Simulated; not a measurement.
TiB (F-43m) under several functionals

Plane-wave DFT with scalar-relativistic PAW potentials. The same structure was relaxed (cell and atoms, symmetry kept) in separate runs at each level. No spin polarisation.

```tsv
level	cutoff (eV)	k mesh	V (Å³/atom)	a (Å)
LDA	420	14×14×14	14.333	4.858
PBE+D3(BJ)	420	14×14×14	14.725	4.902
PBEsol	420	14×14×14	14.766	4.907
```

Problem. Where does PBE (420 eV, k mesh 14×14×14) fall?

Solution. V (Å³/atom) 15.250, a (Å) 4.960. Its volume is the largest of the set. The usual order of volumes, LDA < PBEsol < PBE, holds here (14.333, 14.766, 15.250 Å³/atom). As a rule LDA overbinds; PBEsol, built on the gradient expansion of slowly varying densities, lies between LDA and PBE; PBE's stronger gradient term for exchange weakens bonds. Adding D3 to PBE changes the volume by -3.4 %; the term is attractive, so it pulls cells in. In metals the pairwise form ignores screening by the conduction electrons and often pulls in too far.

Run times: 4 timed runs behind this (inputs of 2 atoms) took 4.3 to 23 s of wall time each, on 1 to 2 threads of Arm Neoverse V1 or Arm Neoverse V2 (where recorded). Some hosts were shared, and the program was a development build.
